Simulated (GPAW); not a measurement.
MgB2:

```xyz
3
Lattice="3.0850 0.0000 0.0000 -1.5425 2.6717 0.0000 0.0000 0.0000 3.5230" Properties=species:S:1:pos:R:3 pbc="T T T"
Mg    0.0000    0.0000    0.0000
B     1.5425    0.8906    1.7615
B     0.0000    1.7811    1.7615
```

```yaml
Program: GPAW 26.7.0
Task: relaxation of cell and atoms
Functional: PBE
Dispersion: D3
Potentials_or_basis: GPAW PAW data sets (gpaw-data 1.2.1)
Cutoff: 800 eV
Basis: pw
k_mesh: 7 × 7 × 5
Occupations: fermi-dirac, width 0.05 eV
Spin: no spin polarisation
```

At the start: pressure -5.2 GPa; volume 9.68 Å³/atom.

Q: Where does the relaxation end?

A: Over 7 steps the energy falls by 5.2 meV/atom and the volume is 9.34 Å³/atom (-3.5 %); space group P6/mmm (No. 191, to 0.05 Å).

Step by step:
| step | energy change (eV) | largest force (eV/Å) | pressure (GPa) | volume (Å³) |
| --- | --- | --- | --- | --- |
| 1 | 0.0000 | 0.0000 | -5.17 | 29.04 |
| 2 | -0.0038 | 0.0000 | -4.54 | 28.91 |
| 3 | -0.0151 | 0.0000 | 0.08 | 28.04 |
| 4 | -0.0152 | 0.0000 | -0.05 | 28.06 |
| 5 | -0.0155 | 0.0000 | -0.28 | 28.08 |
| 6 | -0.0156 | 0.0000 | -0.27 | 28.06 |
| 7 | -0.0156 | 0.0000 | -0.10 | 28.02 |

Final structure:
```cif
data_structure
_symmetry_space_group_name_H-M 'P 1'
_symmetry_Int_Tables_number 1
_cell_length_a 3.0529
_cell_length_b 3.0529
_cell_length_c 3.4721
_cell_angle_alpha 90.000
_cell_angle_beta 90.000
_cell_angle_gamma 120.000
_cell_volume 28.02
loop_
_atom_site_label
_atom_site_type_symbol
_atom_site_fract_x
_atom_site_fract_y
_atom_site_fract_z
_atom_site_occupancy
Mg1 Mg 0.00000 0.00000 0.00000 1
B1 B 0.66667 0.33333 0.50000 1
B2 B 0.33333 0.66667 0.50000 1
```

Caveat: the real-space grid changes only in steps as the cell moves; pairwise dispersion overbinds metals, which lowers pressure and volume.

Timing: the PBE+D3 cell relaxation behind this (3 atoms in its input) took 35 s of wall time on one thread of Intel Xeon Platinum 8488C (Sapphire Rapids). The host was shared, so the time is rough.
